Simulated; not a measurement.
## MgO: the effect of functional

The system is MgO.

```
Mg O
1.0
     2.99564    0.00000    0.00000
    -1.49782    2.59430    0.00000
     0.00000    0.00000    2.73224
Mg O
1 1
Direct
  0.00000 0.00000 0.00000
  0.33333 0.66667 0.50000
```

Measurements of this composition are mostly on another form, of space group No. 225.

The cell isn't the ideal one: volume scaled by 1.06.

Alike in all runs:

* Program: an electronic-structure code
* Task: single point
* Potentials or basis: all-electron LAPW, scalar-relativistic
* Basis error allowed: 0.001 eV/atom
* k mesh: 10 × 10 × 10
* Occupations: fermi-dirac, width 0.05 eV
* Spin: no spin polarisation

**Question.** One run gave: gap on the mesh 2.54 eV; pressure -15.3 GPa. Which functional did it use?
A. PBEsol
B. LDA
C. r2SCAN

**Answer.** B.

| functional | cutoff | gap on the mesh (eV) | pressure (GPa) |
| --- | --- | --- | --- |
| LDA | 282 eV (chosen from the basis error) | 2.54 | -15.3 |
| PBEsol | 282 eV (chosen from the basis error) | 2.52 | -10.5 |
| r2SCAN | 283 eV (chosen from the basis error) | 3.36 | -12.1 |

A k mesh can miss the band edges.

Wall time of the runs with 2 atoms in the input: LDA single point, 6.9 s; PBEsol single point, 7.3 s; r2SCAN single point, 8.7 s. They ran on one thread of Intel Xeon Platinum 8488C (Sapphire Rapids). The times give a sense of scale, and aren't a controlled comparison. The hosts were shared, and the program was a development build.
